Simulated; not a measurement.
Input, command and steps of a relaxation.

```yaml
crystal:
  lattice:
    - [3.5105797365, 0.0, 0.0]
    - [0.0, 3.5105797365, 0.0]
    - [0.0, 0.0, 7.7422298064]
  atoms:
    - { symbol: Hf, position: [0.0, 0.5, 0.2758521838] }
    - { symbol: Hf, position: [0.5, 0.0, 0.7241478162] }
    - { symbol: Ge, position: [0.0, 0.0, 0.0] }
    - { symbol: Ge, position: [0.5, 0.5, 0.0] }
    - { symbol: S, position: [0.0, 0.5, 0.6186438957] }
    - { symbol: S, position: [0.5, 0.0, 0.3813561043] }
basis:
  ecutwfc: 420
kpoints:
  mp_grid: { grid: [10, 10, 6] }
hamiltonian:
  xc: pbesol
scf:
  occupations: { method: gaussian, width: 0.1 }
output:
  forces: true
  stress: true
  eigenvalues: true
relax:
  adjacent_minimum: "off"
  f_tol: 0.01
  max_steps: 30
  cell: { stress_tol: 0.1, fix: [volume] }
```

```bash
dft run input.yaml --threads 1 --pin off --max-ram 2560MiB --backend cpu --events-out ev --progress --plain --runs-dir out
```

The calculation used an electronic-structure code, DFT PBEsol, scalar-relativistic, plane waves, PAW.

The volume is held at 0.94 times that of the relaxed cell.

Of 4 frames 3 are shown, positions in Å and forces in eV/Å; the SCF threshold varies from step to step. Steps run on the plane waves of an earlier cell, with a Pulay correction in the pressure. The basis is chosen afresh for the last frame, the zero of the energies, and at times for earlier ones too; energy and pressure can step there, also at an unchanged geometry. Where two frames share a geometry here, they differ by under 2 meV/atom and 0.3 GPa. The mark taken_back stands on steps that the optimiser undid.

```xyz
6
Lattice="3.5106 0.0000 0.0000 0.0000 3.5106 0.0000 0.0000 0.0000 7.7422" Properties=species:S:1:pos:R:3:forces:R:3 pbc="T T T" step=1 free_energy_over_end_meV_per_atom=0.05 pressure_GPa=9.71
Hf    0.0000    1.7553    2.1357    0.0000    0.0000    0.0685
Hf    1.7553    0.0000    5.6065    0.0000    0.0000   -0.0685
Ge    0.0000    0.0000    0.0000    0.0000    0.0000    0.0000
Ge    1.7553    1.7553    0.0000    0.0000    0.0000    0.0000
S     0.0000    1.7553    4.7897    0.0000    0.0000   -0.0185
S     1.7553    0.0000    2.9525    0.0000    0.0000    0.0185
6
Lattice="3.5076 0.0000 0.0000 0.0000 3.5076 0.0000 0.0000 0.0000 7.7553" Properties=species:S:1:pos:R:3:forces:R:3 pbc="T T T" step=2 free_energy_over_end_meV_per_atom=0.10 pressure_GPa=9.63 taken_back
Hf    0.0000    1.7538    2.1463    0.0000    0.0000   -0.0792
Hf    1.7538    0.0000    5.6090    0.0000    0.0000    0.0792
Ge    0.0000    0.0000    0.0000    0.0000    0.0000    0.0000
Ge    1.7538    1.7538    0.0000    0.0000    0.0000    0.0000
S     0.0000    1.7538    4.7923    0.0000    0.0000    0.0342
S     1.7538    0.0000    2.9631    0.0000    0.0000   -0.0342
6
Lattice="3.5096 0.0000 0.0000 0.0000 3.5096 0.0000 0.0000 0.0000 7.7465" Properties=species:S:1:pos:R:3:forces:R:3 pbc="T T T" step=4 free_energy_over_end_meV_per_atom=0.00 pressure_GPa=9.67
Hf    0.0000    1.7548    2.1403    0.0000    0.0000   -0.0020
Hf    1.7548    0.0000    5.6062    0.0000    0.0000    0.0020
Ge    0.0000    0.0000    0.0000    0.0000    0.0000    0.0000
Ge    1.7548    1.7548    0.0000    0.0000    0.0000    0.0000
S     0.0000    1.7548    4.7906    0.0000    0.0000   -0.0035
S     1.7548    0.0000    2.9559    0.0000    0.0000    0.0035
```

It took 2.5 min on 1 thread of Arm Neoverse V1, with other jobs on the host, peak memory 0.61 GiB.

Spin–orbit coupling is left out, which can shift energies with elements as heavy as these.